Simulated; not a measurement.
Calculated gradients around a point defect for SiS2 with Br replacing S

Defect: Br replacing S, cell charge +1, 24 atoms; a supercell of SiS2 (space group P2_1/c) built from a computed structure from the Materials Project (it need not be an observed phase), with the ions relaxed around the defect (PBE).

```yaml
crystal:
  lattice:
    - [-1.42981, 7.94686, 5.70307]
    - [4.99417, 0.00000, 5.70307]
    - [6.42398, 7.94686, 0.00000]
  atoms:
    - { symbol: Si, position: [0.42880, 0.19538, 0.91797] }
    - { symbol: Si, position: [0.93053, 0.68473, 0.43521] }
    - { symbol: Si, position: [0.43278, 0.44829, 0.43596] }
    - { symbol: Si, position: [0.93899, 0.95453, 0.92450] }
    - { symbol: Si, position: [0.06802, 0.31697, 0.56559] }
    - { symbol: Si, position: [0.58032, 0.79526, 0.06054] }
    - { symbol: Si, position: [0.06388, 0.04392, 0.07153] }
    - { symbol: Si, position: [0.56752, 0.55250, 0.56663] }
    - { symbol: Br, position: [0.44222, 0.06908, 0.16983] }
    - { symbol: S, position: [0.94825, 0.56552, 0.65752] }
    - { symbol: S, position: [0.15821, 0.82772, 0.94748] }
    - { symbol: S, position: [0.65681, 0.32911, 0.44963] }
    - { symbol: S, position: [0.05012, 0.43604, 0.34326] }
    - { symbol: S, position: [0.55312, 0.93486, 0.84438] }
    - { symbol: S, position: [0.34217, 0.66994, 0.55449] }
    - { symbol: S, position: [0.84493, 0.17168, 0.04803] }
    - { symbol: S, position: [0.19005, 0.29588, 0.95199] }
    - { symbol: S, position: [0.69256, 0.79834, 0.45323] }
    - { symbol: S, position: [0.95189, 0.05933, 0.69062] }
    - { symbol: S, position: [0.44425, 0.56194, 0.19787] }
    - { symbol: S, position: [0.30611, 0.20360, 0.54814] }
    - { symbol: S, position: [0.80959, 0.70400, 0.05240] }
    - { symbol: S, position: [0.55103, 0.43960, 0.80638] }
    - { symbol: S, position: [0.04785, 0.94177, 0.30683] }
```

Atom numbers follow the list; atoms alike are taken as one site, whose name carries the number of the first.

The defect sits at fractional position (0.4422, 0.0691, 0.1698).

The numbers come from a DFT calculation (PBE, plane waves and PAW, scalar-relativistic, 420 eV cutoff, Γ-centred 3×3×3 k-points, Fermi–Dirac smearing 0.01 eV, cell charge +1).

Conventions: |V_zz| ≥ |V_yy| ≥ |V_xx|, η = (V_xx − V_yy)/V_zz, C_Q = eQV_zz/h.

Moments used: Q(79Br) = 308.7 mb; Q(33S) = -69.40 mb. A dash for C_Q marks nuclei without such a moment.

The last gradient column comes from a run on the pure host: its own cell of 12 atoms at the same lattice, PBE, 5×4×5 k-points, ions relaxed with PBE. Small differences can come from the two k-meshes.

**Question.** List the sites by distance from the defect with their parameters.

**Answer.** The run is not spin-polarised.

| site | atoms alike | distance (Å) | V_zz (10²¹ V/m²) | η | C_Q (MHz) | V_zz (η) in the pure host |
| --- | --- | --- | --- | --- | --- | --- |
| Br | 1 | 0.00 | -39.5 | 0.11 | -295 | S -13.39 (0.62) |
| Si6 | 1 | 2.41 | 5.92 | 0.22 | – | 0.73 (0.58) |
| Si1 | 1 | 2.41 | 6.43 | 0.08 | – | 0.73 (0.58) |
| S14 | 1 | 3.38 | -15.29 | 0.59 | 25.7 | -13.39 (0.62) |
| S23 | 1 | 3.46 | -15.29 | 0.66 | 25.7 | -14.17 (0.71) |
| S22 | 1 | 3.68 | -14.04 | 0.76 | 23.6 | -14.17 (0.71) |
| S15 | 1 | 3.69 | -13.17 | 0.64 | 22.1 | -13.39 (0.62) |
| S24 | 1 | 3.70 | -14.23 | 0.69 | 23.9 | -14.17 (0.71) |
| S20 | 1 | 3.73 | -13.97 | 0.77 | 23.4 | -14.17 (0.71) |
| S17 | 1 | 3.74 | -13.33 | 0.79 | 22.4 | -14.17 (0.71) |
| S16 | 1 | 3.74 | -13.32 | 0.61 | 22.3 | -13.39 (0.62) |
| S21 | 1 | 3.82 | -13.89 | 0.73 | 23.3 | -14.17 (0.71) |
| Si2 | 1 | 5.50 | 0.68 | 0.66 | – | 0.73 (0.58) |
| S10 | 1 | 5.84 | -13.29 | 0.62 | 22.3 | -13.39 (0.62) |

The nearest sites are listed, then the nearest (where missing) and the farthest of each element: 14 of 24 sites, with |V_zz| up to 14.29 on the others.

Against the pure host, among the host's own atoms, the gradient tensor moves most on Si1 at 2.41 Å, by 6.07 along its most changed direction (V_zz from 0.73 to 6.43); on S10, the farthest listed (5.84 Å), it moves by 0.38. On Si6 the largest value lies along another axis than in the host, so the two V_zz can't be compared directly.

The impurity has 2 Si at 2.41 Å, angle 78°.

The defect repeats with the cell of 24 atoms, so it feels its images. S20, Si2 and S10 lie about as near to a second image as to the first, so V_zz and η there (zeros too) aren't those beside a lone defect. A uniform background compensates the cell's charge.

Timing: of two timed runs behind this (inputs of 12 to 24 atoms), the shorter took 94 s of wall time and the longer 4.3 min, on one thread of Arm Neoverse V1 or Intel Xeon Platinum 8488C (Sapphire Rapids). Launch command: `dft run input.yaml --threads 1 --pin off --max-ram 3072MiB --backend cpu --events-out ev --progress --plain --runs-dir out`. The machines were shared, so the times are rough. The program was a development build.
